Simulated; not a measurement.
# Hg: single points about a listed cell, part 2 of 2

Aim: see how energy, forces, stress and gap of Hg answer to further strains and shifts, swapped elements, distortions that keep the symmetry. Nothing is relaxed unless a step says so.

DFT PBEsol, scalar-relativistic, plane waves, PAW.

## Step 8: Substitution of an element, cell strained: Hg → Cd

Input file input.yaml:

```yaml
crystal:
  lattice:
    - [2.5668882926, -2.1462102116, -0.0320157233]
    - [2.5668882926, 2.1462102116, -0.0320157233]
    - [-0.4442686587, 0.0, 3.2246463792]
  atoms:
    - { symbol: Cd, position: [0.5, 0.5, 0.5] }
basis:
  ecutwfc: 420
kpoints:
  mp_grid: { grid: [14, 14, 14] }
hamiltonian:
  xc: pbesol
scf:
  occupations: { method: gaussian, width: 0.1 }
output:
  forces: true
  stress: true
  eigenvalues: true
  write_density: true
  write_potential: true
  elf: true
  volumetric_format: npy
```

Command:

```bash
dft run input.yaml --threads 1 --pin off --max-ram 1331MiB --backend cpu --events-out ev --progress --plain --runs-dir out
```

The log of the run:

```text
Warning: RAYON_NUM_THREADS=1 ignored (pool sized by the plan → 1); use --threads N
Engine: dft, x86_64-unknown-linux-gnu
Pseudopotentials: kind: paw
Pseudopotential: Cd, paw, valence charge 20, recommended cutoff 420 eV (normal), Cd.paw
Functional definition: PBEsol
  exchange = pbesol_x
  correlation = pbesol_c
Crystal: 1 atoms, lattice volume = 35.469 Å³
Basis set: ecut = 420 eV, 695 PW (Γ), exchange–correlation on 48×48×48 points (8 copies of the dense FFT grid, shifted against one another)
Bands: 14, of which v1, the nominal top of the filled ones, is band 10 counted from 1 (9 counted from 0)
Symmetry: 4 space group operations
Space group: C2/m (ITA 12), of the structure as read, at distance tolerance 3.3e-5 Å
k-points: 744 of 2744
Non-local potential: Cd, projectors of the file, l = 0: 3, l = 1: 2, l = 2: 2, l = 3: 1
PAW form: soft (Blöchl's): semilocal exchange-correlation on the pseudo side does not see the compensation charge
PAW frozen core: Cd, regenerated for the run's functional, and the local potential with it (the file was generated under x = pbe(κ = 0.804, μ = 0.2195149727645171), c = pbe(β = 0.06672455060314922))
PAW one-centre angular grid: Cd, 590 points (default); XC on 64 Gauss nodes
Initial density: superposition of atomic densities (neutral atoms: chi_scale 0, normalization atom), corrected by the library's trained network
Initial wavefunctions: pseudopotential atomic-orbital guess
Functional: x = pbesol(κ = 0.804, μ = 0.12345679012345678), c = pbesol(β = 0.046)
SCF iter   1: F=—  HF=-8183.592443 eV  |F-HF|=—  |Δ(HF+E_count)|=         —  Δρ=3.71e-3  dr2=4.89e-3  ethr=1.77e-3  ⟨swp⟩=5.8  Hψ=52956  notcnv=0
preconditioner: auto → none  [metal: Δε(μ)=0.006 eV  Ē_g=13.653 eV  σ=0.100 eV  W_gap=0.03  n_scr=8 (ndim 8)  ℏωp=21.6 eV  f_vac=0.081  D(μ)=0.42/eV (n_scr^D=0)  sad-step TF]
SCF iter   2: F=—  HF=-8183.591197 eV  |F-HF|=—  |Δ(HF+E_count)|=   1.25e-3  Δρ=1.02e-3  dr2=6.47e-4  ethr=2.45e-5  ⟨swp⟩=2.7  Hψ=22551  notcnv=0
SCF iter   3: F=—  HF=-8183.591009 eV  |F-HF|=—  |Δ(HF+E_count)|=   1.88e-4  Δρ=3.59e-4  dr2=3.22e-5  ethr=3.24e-6  ⟨swp⟩=2.0  Hψ=14771  notcnv=0
SCF iter   4: F=—  HF=-8183.591001 eV  |F-HF|=—  |Δ(HF+E_count)|=   8.23e-6  Δρ=4.43e-5  dr2=5.06e-7  ethr=1.61e-7  ⟨swp⟩=2.7  Hψ=17090  notcnv=0
iter 5 did not close the SCF: its close was put off for the readings that it lacked (scf_convergence_deferred on its scf_iter line)
SCF iter   5: F=-8183.591001 eV  HF=-8183.591001 eV  |F-HF|=6.94e-10  |Δ(HF+E_count)|=   3.16e-7  Δρ=2.24e-6  dr2=3.40e-9  ethr=2.53e-9  ⟨swp⟩=2.2  Hψ=15526  notcnv=0
SCF iter   6: F=-8183.591001 eV  HF=-8183.591001 eV  |F-HF|=3.37e-11  |Δ(HF+E_count)|=  4.82e-11  Δρ=3.88e-7  dr2=6.63e-11  ethr=1.70e-11  ⟨swp⟩=4.2  Hψ=47938  notcnv=0
SCF 1 converged in 6 iterations: F = -8183.591001 eV  dr2 = 6.63e-11
SCF converged after 6 iterations
Free energy (F): -8183.591001 eV
Harris-Foulkes:  -8183.591001 eV  (|F-HF|=3.37e-11)
Internal energy: -8183.588891 eV  (E = F + TS)
E sigma→0 (E₀):  -8183.589946 eV
Entropy (-TS):   -0.002110 eV (-2.110 meV/atom)
Fermi energy:    7.087116 eV
--- Per-component energies (eV) ---
  E_band       = -530.305759
  E_kinetic    = 503.607506
  E_local      = -3772.761342  (includes V_loc(G=0)·N_el)
  E_nonlocal   = 35.502402
  E_hartree    = 1731.068526
  E_xc         = -173.876015
  E_vxc        = -218.884680  (∫ρ·V_xc dr)
  E_paw        = -4013.711860  (= ΣΔE_a)
  E_vpaw       = -539.907357  (= ΣTr[D̂ρ^β])
  E_aug_tail   = 0.000012  (compensation charges beyond the density's cutoff)
  E_ewald      = -2493.760081
  E_core_change = 0.341960  (= ΣΔE_core)
  E_smearing   = -0.002110  (= −TS)
  E_closure    = -0.000000  (closes the sum)
  Σ components = -8183.591001   (vs F -8183.591001, Δ=0.00e0)
--- Forces (eV/Å), atoms counted from 1 ---
  atom   1  Cd     0.00000000     0.00000000     0.00000000
  max |Σ_I F_I| component: 0.00e0 eV/Å
--- Stress (GPa, compression-positive) ---
       -5.381085      -0.000000       0.142159
       -0.000000      -5.150096       0.000000
        0.142159       0.000000      -5.401671
  P = ⅓ Tr σ = -5.3110 GPa (-53.110 kbar)
--- Band table (eV; the first three rows and the last of 744) ---
  k-point 0: bands = ["-95.1904", "-56.2737", "-56.2713", "-56.2674", "-1.5940", "-1.5265", "-0.9481", "-0.9111", "-0.8959", "1.1169", "15.0580", "15.3886", "15.8461", "18.2850"]
  k-point 1: bands = ["-95.1904", "-56.2737", "-56.2714", "-56.2678", "-1.5688", "-1.5238", "-0.9470", "-0.9223", "-0.9062", "1.1939", "14.7302", "15.1377", "15.5490", "18.3432"]
  k-point 2: bands = ["-95.1903", "-56.2736", "-56.2718", "-56.2688", "-1.5163", "-1.5004", "-0.9533", "-0.9443", "-0.9341", "1.4284", "13.0198", "15.3698", "15.7493", "18.5197"]
  k-point 743: bands = ["-95.1894", "-56.2783", "-56.2781", "-56.2776", "-1.4137", "-1.3311", "-1.3237", "-0.7342", "-0.6783", "9.1585", "10.1633", "11.4062", "12.1549", "14.7535"]
```

Run time: 44 s. Hardware: 1 thread of an x86-64 CPU, shared host; peak memory 0.57 GiB.

Axes a, b and c in the maps are those of this run's conventional cell (a, b, c = 5.134, 4.292, 3.255 Å).

Density in a lattice plane of the grid's cell (edges 5.13 and 4.29 Å, at 0.500 of the third edge), which holds Cd.

Values in e/Å³, 10 rows by 12 columns:
```
 0.05  0.05  0.07  0.15  0.82  5.85 12.44  5.85  0.82  0.15  0.07  0.05
 0.18  0.14  0.10  0.11  0.25  0.82  1.52  0.82  0.25  0.11  0.10  0.14
 1.52  0.82  0.25  0.11  0.10  0.14  0.18  0.14  0.10  0.11  0.25  0.82
12.44  5.85  0.82  0.15  0.07  0.05  0.05  0.05  0.07  0.15  0.82  5.85
23.92 12.48  1.52  0.19  0.06  0.04  0.04  0.04  0.06  0.19  1.52 12.48
12.44  5.85  0.82  0.15  0.07  0.05  0.05  0.05  0.07  0.15  0.82  5.85
 1.52  0.82  0.25  0.11  0.10  0.14  0.18  0.14  0.10  0.11  0.25  0.82
 0.18  0.14  0.10  0.11  0.25  0.82  1.52  0.82  0.25  0.11  0.10  0.14
 0.05  0.05  0.07  0.15  0.82  5.85 12.44  5.85  0.82  0.15  0.07  0.05
 0.04  0.04  0.06  0.19  1.52 12.48 23.92 12.48  1.52  0.19  0.06  0.04
```
Columns run along the first of these edges and rows up along the second, over one cell in 12 and 10 even steps from the bottom left corner. Atoms in the plane (fractional): Cd at (0.00, 0.50), Cd at (0.50, 0.00).

ELF in the same plane.

Ten even steps from ' ' (0.09) to '@' (0.89):
```
        ........::==**##%%##**==::........      
................::--==++++++==--::..............
..................::::------::::................
................................................
----::::..................................::::--
++++==--::..............................::--==++
%%##**==::........              ........::==**##
@@@@##==--........              ........--==##@@
%%##**==::........              ........::==**##
++++==--::..............................::--==++
----::::..................................::::--
................................................
..................::::------::::................
................::--==++++++==--::..............
        ........::==**##%%##**==::........      
        ........--==##@@@@@@##==--........      
```
Columns run along the first of these edges and rows up along the second, over one cell in 24 and 16 even steps from the bottom left corner. Atoms in the plane (fractional): Cd at (0.00, 0.50), Cd at (0.50, 0.00).

Both are smooth fields of the valence electrons: close to the nuclei they are not physical.

## Step 9: A distortion that keeps the symmetry

Against the listed cell: strain xx, yy, zz, yz, xz, xy = +1.2, +5.6, +7.2, +0.0, +6.0, +0.0 %.

Input file input.yaml:

```yaml
crystal:
  lattice:
    - [2.2612978039, -2.1609582458, 0.1340385764]
    - [2.2612978039, 2.1609582458, 0.1340385764]
    - [-0.17061216, 0.0, 3.2367086941]
  atoms:
    - { symbol: Hg, position: [0.5, 0.5, 0.5] }
basis:
  ecutwfc: 420
kpoints:
  mp_grid: { grid: [14, 14, 14] }
hamiltonian:
  xc: pbesol
scf:
  occupations: { method: gaussian, width: 0.1 }
output:
  forces: true
  stress: true
  eigenvalues: true
  populations: true
```

Command:

```bash
dft run input.yaml --threads 1 --pin off --max-ram 1331MiB --backend cpu --events-out ev --progress --plain --runs-dir out
```

The log of the run, cut to the lines that bear on the results:

```text
Warning: RAYON_NUM_THREADS=1 ignored (pool sized by the plan → 1); use --threads N
[...]
[... 3 set-up lines as earlier in the session ...]
[...]
Crystal: 1 atoms, lattice volume = 31.732 Å³
Basis set: ecut = 420 eV, 619 PW (Γ), exchange–correlation on 48×48×48 points (8 copies of the dense FFT grid, shifted against one another)
Bands: 14, of which v1, the nominal top of the filled ones, is band 10 counted from 1 (9 counted from 0)
[... 1 set-up line as earlier in the session ...]
Space group: C2/m (ITA 12), of the structure as read, at distance tolerance 3.2e-5 Å
k-points: 744 of 2744
[...]
SCF iter   1: F=—  HF=-13667.905598 eV  |F-HF|=—  |Δ(HF+E_count)|=         —  Δρ=3.15e-3  dr2=4.04e-3  ethr=1.77e-3  ⟨swp⟩=5.6  Hψ=53551  notcnv=0
[...]
SCF iter   6: F=-13667.904755 eV  HF=-13667.904755 eV  |F-HF|=7.28e-12  |Δ(HF+E_count)|=   1.32e-9  Δρ=3.26e-7  dr2=3.75e-11  ethr=1.22e-11  ⟨swp⟩=1.9  Hψ=30936  notcnv=0
[...]
SCF converged after 6 iterations
Free energy (F): -13667.904755 eV
[...]
E sigma→0 (E₀):  -13667.903906 eV
Entropy (-TS):   -0.001698 eV (-1.698 meV/atom)
Fermi energy:    9.660885 eV
[...]
--- Forces (eV/Å), atoms counted from 1 ---
  atom   1  Hg     0.00000000     0.00000000     0.00000000
[...]
--- Stress (GPa, compression-positive) ---
       -3.549090      -0.000000      -0.019904
       -0.000000      -3.358958       0.000000
       -0.019904       0.000000      -3.499129
  P = ⅓ Tr σ = -3.4691 GPa (-34.691 kbar)
--- Band table (eV; the first three rows and the last of 744) ---
  k-point 0: bands = ["-104.8273", "-53.2031", "-53.2026", "-53.2020", "2.3110", "2.3507", "2.5343", "3.9087", "3.9263", "3.9696", "18.0994", "19.1515", "19.2095", "21.5606"]
[...]
--- Löwdin populations: 1 site ---
  site symbol       q [e]
     0     Hg     19.7867
  spilling = 0.010665 (of n_electrons = 20.000000)
```

Run time: 38 s. Hardware: 1 thread of an x86-64 CPU, shared host; peak memory 0.54 GiB.

Per atom:

```
atom  Löwdin electrons
 Hg1             19.79
```

The Löwdin counts miss 0.21 of the 20 electrons, which the atomic orbitals do not span, so they are no charges.

## Step 10: Results

What follows sums up all 2 parts.

```
step                                                case  energy (meV/atom)  pressure (GPa)  largest force (eV/Å)  gap on the mesh (eV)
   2                a distortion that keeps the symmetry               +0.0            -3.2                  0.00                  0.00
   3                     a change within the space group              -32.9            -0.1                  0.00                  0.00
   5                a distortion that keeps the symmetry               -0.4            -2.6                  0.00                  0.00
   8  substitution of an element, cell strained: Hg → Cd                n/a            -5.3                  0.00                  0.00
   9                a distortion that keeps the symmetry              +62.0            -3.5                  0.00                  0.00
```

Energies are counted from step 2, with the smearing taken to zero. Other atoms or functionals have another zero of energy (n/a). A gap of 0.00 means none on the mesh at this level.

In words: The distorted cells of the listed formula and level show no gap on the mesh. Spin-orbit coupling is left out for Hg.
